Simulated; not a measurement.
What is wrong with this input? (SnS$_{2}$)

The input below was meant for crystalline SnS$_{2}$, with PBE, plane waves and PAW.

```yaml
crystal:
  lattice:
    - [3.6758468805, 0.0, 0.0]
    - [-1.8379234402, 3.1833767789, 0.0]
    - [0.0, 0.0, 12.33894862]
  atoms:
    - { symbol: Sn, position: [0.0, 2.1223, 7.712] }
    - { symbol: Sn, position: [1.8379, 1.0611, 1.5425] }
    - { symbol: S, position: [1.8379, 1.0611, 9.1728] }
    - { symbol: S, position: [0.0, 2.1223, 3.0034] }
    - { symbol: S, position: [0.0, 0.0, 0.0813] }
    - { symbol: S, position: [0.0, 0.0, 6.2508] }
basis:
  ecutwfc: 420
kpoints:
  mp_grid: { grid: [6, 6, 2] }
hamiltonian:
  xc: pbe
scf:
  occupations: { method: gaussian, width: 0.1 }
  max_iter: 85
output:
  forces: true
  stress: true
  eigenvalues: true
```

Command:

```bash
dft run input.yaml --threads 1 --pin off --max-ram 2560MiB --backend cpu --events-out ev --progress --plain --runs-dir out
```

The program printed (HF is the Harris–Foulkes energy, dr2 the density residual in eV):

```text
Pseudopotential: Sn, paw, valence charge 14, recommended cutoff 420 eV (normal)
Pseudopotential: S, paw, valence charge 6, recommended cutoff 420 eV (normal)
Crystal: 6 atoms, lattice volume = 144.386 Å³
Basis set: ecut = 420 eV, 2837 PW (Γ), exchange–correlation on 50×50×180 points (8 copies of the dense FFT grid, shifted against one another)
Bands: 32, of which v1, the nominal top of the filled ones, is band 26 counted from 1 (25 counted from 0)
Symmetry: 1 space group operations
Space group: P1 (ITA 1), of the structure as read, at distance tolerance 5.2e-5 Å
k-points: 40 of 72 (time reversal used)
Initial density: superposition of atomic densities, corrected by the library's trained network
SCF iter   1: HF=-15645.321224 eV  Δρ=3.39e-1  dr2=7.19e2
SCF iter   2: HF=-15832.547901 eV  Δρ=5.00e-1  dr2=2.84e3  recentre
SCF iter   3: HF=-15556.891280 eV  Δρ=1.00e-1  dr2=3.24e1
SCF iter   4: HF=-15549.903687 eV  Δρ=3.72e-2  dr2=3.90e0
   ...
SCF iter  12: HF=-15549.350713 eV  Δρ=2.06e-5  dr2=2.46e-6
SCF iter  13: HF=-15549.350713 eV  Δρ=8.17e-6  dr2=3.04e-7
SCF iter  14: F=-15549.350713 eV  HF=-15549.350713 eV  Δρ=3.22e-6  dr2=3.61e-8
SCF 1 converged in 14 iterations: F = -15549.350713 eV  dr2 = 3.61e-8
SCF converged after 14 iterations
Free energy (F): -15549.350713 eV
E sigma→0 (E₀):  -15549.342802 eV
Entropy (-TS):   -0.015821 eV (-2.637 meV/atom)
Fermi energy:    7.594458 eV
--- Forces (eV/Å), atoms counted from 1 ---
  atom   1  Sn     3.39267462     1.28771524    12.97229422
  atom   2  Sn    -3.38382712    -1.29934939   -13.09285898
  atom   3  S   -114.13969606    30.75685716   -42.91375648
  atom   4  S    -51.28632143    92.15522699  -232.30616910
  atom   5  S     87.65449981  -101.16321965   158.65870105
  atom   6  S     77.76267683   -21.73718883   116.68160541
--- Stress (GPa, compression-positive) ---
      102.872697     -45.782719      99.487270
      -45.782715      44.278852    -107.099566
       99.487254    -107.099562     496.585617
  P = ⅓ Tr σ = 214.5791 GPa (2145.791 kbar)
```

Problem. What is the cause?
A. A functional's name that the program doesn't know
B. Cartesian positions typed as fractional ones
C. No empty bands beside a smearing
D. A total moment locked at a wrong value
E. Lattice vectors in bohr read as angstrom

Solution. B. The positions, taken modulo the cell, no longer form the crystal. The cure is fractional positions.

The change to the input (which also takes the mesh and smearing and iteration limit of the reference run):

```diff
 crystal:
   atoms:
-    - { symbol: Sn, position: [0.0, 2.1223, 7.712] }
-    - { symbol: Sn, position: [1.8379, 1.0611, 1.5425] }
-    - { symbol: S, position: [1.8379, 1.0611, 9.1728] }
-    - { symbol: S, position: [0.0, 2.1223, 3.0034] }
-    - { symbol: S, position: [0.0, 0.0, 0.0813] }
-    - { symbol: S, position: [0.0, 0.0, 6.2508] }
+    - { symbol: Sn, position: [0.33333333, 0.66666667, 0.62501007] }
+    - { symbol: Sn, position: [0.66666667, 0.33333333, 0.12501007] }
+    - { symbol: S, position: [0.66666667, 0.33333333, 0.74340412] }
+    - { symbol: S, position: [0.33333333, 0.66666667, 0.24340412] }
+    - { symbol: S, position: [0.0, 0.0, 0.00658781] }
+    - { symbol: S, position: [0.0, 0.0, 0.50658781] }
 kpoints:
-  mp_grid: { grid: [6, 6, 2] }
+  mp_grid: { grid: [12, 12, 4] }
 scf:
-  occupations: { method: gaussian, width: 0.1 }
-  max_iter: 85
+  occupations: { method: gaussian, width: 0.02 }
```

The mended run converges, with a pressure of 2.19 GPa, a largest force of 0.233 eV/Å, a gap on the mesh of 1.43 eV. The faulty run's energy lay 18.26 eV per atom higher.

The mended run took 51 s on 1 thread of Intel(R) Xeon(R) Processor @ 2.50GHz (Skylake/Cascade Lake) (shared host), peak memory 0.49 GiB.

This form isn't the usual stable structure of the compound.